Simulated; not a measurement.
**Be$_{12}$Fe (I4/mmm): electronic heat capacity and spin susceptibility from the density of states**

The calculation used DFT PBE, scalar-relativistic, plane waves, PAW.

Settings: cutoff 420 eV, Γ-centred mesh 10×10×10 on the computed 13-atom cell, Gaussian smearing of 0.10 eV; no spin polarisation.

Relaxed cell: I4/mmm, a = 7.141 Å, b = 7.141 Å, c = 4.082 Å, α = 90.00°, β = 90.00°, γ = 90.00°, 13 atoms in the primitive cell. Whether it is the stable form of this composition wasn't checked.

The density of states at the Fermi level is 3.417 states/eV in the cell of 13 atoms (1 formula unit; both spins, tetrahedra on a 15×15×15 mesh).

Question: What Sommerfeld coefficient and Pauli susceptibility does this give?

Answer: Per formula unit N(E_F) = 3.417 states/eV. γ = (π²/3) k_B² N(E_F) N_A = 2.357 mJ/(mol K²) per state/eV, so γ = 8.1 mJ/(mol K²), a mole of formula units. χ_P = μ_B² N(E_F) N_A = 3.23×10⁻⁵ emu/mol per state/eV gives 11.0×10⁻⁵ emu/mol. This is the bare band result: a measured γ of the same phase is as a rule larger by a factor 1 + λ from phonons and spin fluctuations, the spin part of χ is larger by the Stoner factor, and a measured χ also holds orbital and core terms. N(E_F) at one energy is sensitive to the mesh where the density of states has sharp peaks.

Spin polarisation was left out, and a magnetic state may lie lower.

A ferromagnetic start lost its moments in a first run, so spin was left out; other magnetic orders weren't tried.

Cost: 1 run of about 0.74 core-minutes, on Intel Xeon 6975P-C (Granite Rapids) (shared hosts).